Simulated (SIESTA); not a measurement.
The system is NiAg4O2, a slab with vacuum.

```
Ag O Ni
1.0
     2.91930    0.00000    0.00000
    -1.45965    2.52819    0.00000
     0.00000    0.00000   25.28286
Ag O Ni
4 2 1
Direct
  0.66667 0.33333 0.29664
  0.00000 0.00000 0.38653
  0.33333 0.66667 0.61347
  0.66667 0.33333 0.70336
  0.33333 0.66667 0.45955
  0.00000 0.00000 0.54045
  0.66667 0.33333 0.50000
```

Alike in all runs: program SIESTA 5.4.2; functional PBE; potentials or basis PseudoDojo 0.4 standard (PBE files); basis DZP (energy shift 0.003 Ry; two zetas on semicore shells); grid cutoff 800 Ry; energy shift 0.003 Ry; k mesh 10 × 10 × 1; occupations fermi-dirac, width 0.05 eV.

The same cell was started in several ways:

| start | free energy over the lowest (meV/atom) | net moment (μB) | site or absolute moments (μB) | gap |
| --- | --- | --- | --- | --- |
| collinear spin, ferromagnetic start of up to 1 μB | 0.0 | 1.07 | Ag +0.03, +0.05; O +0.08; Ni +0.76 | none (metal or under the smearing width) |
| collinear spin, fm_larger start of up to 2.5 μB | 0.0 | 1.07 | Ag +0.03, +0.05; O +0.08; Ni +0.76 | none (metal or under the smearing width) |
| collinear spin, zero start | 6.2 | 0.00 | - | none (metal or under the smearing width) |

The spin-polarised runs without a constraint all converged, yet they end up to 6 meV/atom apart: a converged run can sit in a state that isn't the lowest. A still lower state may exist.

Caveats: the basis of atomic orbitals isn't converged, which shifts pressures, moduli and gaps; semilocal functionals often make such compounds metallic where correlation or magnetic order opens a gap, which also shifts bond lengths.

Cost: 3 timed runs behind this (PBE single point; inputs of 7 atoms) took 3.7 to 5.1 min of wall time each, on one thread of Arm Neoverse V1. The hosts were shared with other jobs, which can slow a run.
